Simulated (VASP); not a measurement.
# What a higher ENCUT (eV) costs: electric field gradients

VASP 6.6.1. In each row only this setting changes. Both runs of a row used the same kind of processor and as many cores (2 or 4) on a shared host; rows can differ in both.

| Material | Functional | Atoms | ENCUT (eV), loosest | Time (s) | ENCUT (eV), tightest | Time (s) | Ratio |
|---|---|---|---|---|---|---|---|
| MoS₂ (R3m) | PBEsol | 3 | 300 | 8.5 | 650 | 41 | 4.8 |
| Zr (P6_3/mmc) | LDA | 2 | 250 | 12 | 600 | 42 | 3.4 |
| BaTiO₃ (Pm-3m) | PBE | 5 | 400 | 15 | 1000 | 43 | 2.9 |
| MoTe₂ (P6_3/mmc) | PBE | 6 | 250 | 25 | 650 | 60 | 2.4 |
| MoS₂ (P6_3/mmc) | PBEsol | 6 | 300 | 40 | 650 | ? | ? |
| Ru (P6_3/mmc) | r2SCAN | 2 | 350 | 56 | 800 | 121 | 2.2 |
| Lu (P6_3/mmc) | PBE | 2 | 250 | 40 | 650 | 171 | 4.2 |
| Ti₃Al (P6_3/mmc) | LDA | 8 | 300 | 79 | 700 | 293 | 3.7 |
| GaAgS₂ (I-42d) | PBE | 8 | 400 | 85 | 1050 | 430 | 5.1 |

About how long would the open run take?

It took 84 s, 2.1 times the time of the loosest run.

The tightest run takes 2.1 to 5.1 times as long as the loosest, 3.4 times in the median. These times include fixed costs, such as the start and steps that the setting doesn't touch.

Hardware for the timed runs behind this: 2 to 4 MPI ranks of AMD EPYC 7R43 (Zen 3) or Intel Xeon 6975P-C (Granite Rapids). The machines were shared with other jobs.
